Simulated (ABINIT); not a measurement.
CsBr:

```xyz
2
Lattice="4.3256 0.0000 0.0000 0.0000 4.3256 0.0000 0.0000 0.0000 4.3256" Properties=species:S:1:pos:R:3 pbc="T T T"
Cs    0.0000    0.0000    0.0000
Br    2.1628    2.1628    2.1628
```

The cell comes from a database or a generator and needn't be the stable form of this composition.

* Program: ABINIT 10.8.3 (patched build)
* Task: single point
* Functional: PBEsol
* Potentials or basis: PseudoDojo NC SR PBEsol v0.4.1 standard
* Cutoff: 680 eV
* k mesh: 6 × 6 × 6
* Occupations: fermi-dirac, width 0.05 eV
* Spin: no spin polarisation

On this cell: pressure -0.8 GPa; largest force zero by symmetry; band gap on the k mesh 4.23 eV, indirect (least direct gap 4.24 eV).

The same run follows on a disturbed copy (atoms moved at random, drawn with an rms of 0.05 Å):

```
Cs Br
1.0
     4.32562    0.00000    0.00000
     0.00000    4.32562    0.00000
     0.00000    0.00000    4.32562
Cs Br
1 1
Direct
  0.01354 0.99725 0.00118
  0.50733 0.49979 0.49719
```

Question: What changes?

Answer: The energy moves by +0.2 meV/atom; pressure -0.8 GPa; largest force 0.020 eV/Å; band gap on the k mesh 4.23 eV, indirect (least direct gap 4.24 eV).

Forces in eV/Å, atoms in the order of the input:
```
Cs  -0.016  0.006 -0.010
Br   0.016 -0.006  0.010
```

Caveats: spin-orbit coupling is left out, which moves the levels of the heavy elements.

Of two timed runs behind this (PBEsol single point; inputs of 2 atoms), the shorter took 11 s of wall time and the longer 25 s, on 4 MPI ranks of Intel Xeon 6975P-C (Granite Rapids). Launch command: `mpirun --bind-to none -np 4 abinit run.abi > log 2>&1`. The hosts were shared with other jobs, which can slow a run.
